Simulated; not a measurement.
# Stability checks on a candidate for TaRu

It was relaxed at this level from a cell as deposited in COD.

All numbers below come from DFT PBE, scalar-relativistic, plane waves, PAW. Cutoff 420 eV, Γ-centred 18×18×16 mesh (2-atom cell), Gaussian smearing of 0.10 eV, no spin polarisation.

```xyz
2
Lattice="3.0593 0.0000 0.0000 0.0000 3.0593 0.0000 0.0000 0.0000 3.4162" Properties=species:S:1:pos:R:3 pbc="T T T"
Ta    1.5297    1.5297    1.7081
Ru    0.0000    0.0000    0.0000
```

Energies over the elements count from the elements' standard structures at the same level, with no fitted energy shifts.

Task: These tests were run: energy against the elements; random kick, then relaxation without symmetry; phonons at Γ. What do they show?

Result:

```tsv
test	result
energy against the elements	−0.31 eV/atom
random kick, then relaxation without symmetry	returns
phonons at Γ	lowest optical mode 144 cm⁻¹
```

It fails none of these tests. Competing phases weren't compared here. Phonons away from Γ weren't computed.

Spin–orbit coupling, which can matter for Ta, is left out. The kick test ran on a coarse mesh. The run for the phonons used an 18×18×16 k mesh and Fermi–Dirac smearing of 0.15 eV.

Wall time of the runs, where recorded: PBE single point (2 runs, 2 atoms), 1.8 to 5.5 s each; PBE cell relaxation (2 atoms), 1.9 min; PBE phonon run, 3.5 min. They ran on one thread of Intel Xeon at 2.7 GHz. The times give a sense of scale, and aren't a controlled comparison. The hosts were shared, so the times are rough. The program was a development build.
